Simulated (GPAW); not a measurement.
Runs of GPAW 26.7.0 on Mg. Symmetry: Im-3m, No. 229, cubic system. Conventional cell: a = 3.546 Å, b = 3.546 Å, c = 3.546 Å, α = 90.00°, β = 90.00°, γ = 90.00°. Mg (site symmetry m-3m) is surrounded by 8 Mg at 3.07 Å. This isn't the form of Mg at room conditions, which is hcp.

```csv
task,level,potentials or basis,cell,smearing,smearing order,optimizer,fmax,max steps,convergence,gap on the mesh (eV),pressure (GPa)
single point,LDA,"the program's PAW data sets (release 1.2.1) made for this functional, pw",as given,gaussian 0.02 eV,-,-,-,-,-,none,-1.3
single point,RPBE,"the program's PAW data sets (release 1.2.1) made for this functional, pw",as given,gaussian 0.02 eV,-,-,-,-,-,none,2.1
single point,LDA,"the program's PAW data sets (release 1.2.1) made for this functional, pw",as given,gaussian 0.1 eV,-,-,-,-,-,none,-1.3
relaxation of cell and atoms,RPBE+D3(BJ),"the program's PAW data sets (release 1.2.1) made for this functional, pw",relaxed,methfessel-paxton 0.2 eV,1,BFGS,0.02 eV/Å,60,density=1e-05 forces=0.0001,none,-0.2
single point,PBEsol+D4,"PAW data sets generated in the run's folder for this functional, pw",cell strained at random at fixed volume,improved-tetrahedron-method,-,-,-,-,-,none,(a)
```

Alike in all rows: no spin polarisation; k mesh 11 × 11 × 11; cutoff (eV) 800.

Q: Fill in the values left out.

A: (a) -0.6.

Caveats: pairwise dispersion overbinds metals, which lowers pressure and volume (some runs); the real-space grid changes only in steps as the cell moves (some runs); this smearing can pin the Fermi level at a band edge (some runs).

A gap of «none» marks a metal or a gap under the smearing width.

Wall-clock times: LDA single point (2 runs), 13 s each; RPBE single point, 14 s; RPBE+D3(BJ) cell relaxation, 48 s; PBEsol+D4 single point, 2.5 min. They ran on one thread of Arm Neoverse V1. Each time covers all that its run computed. The hosts were shared with other jobs, which can slow a run.
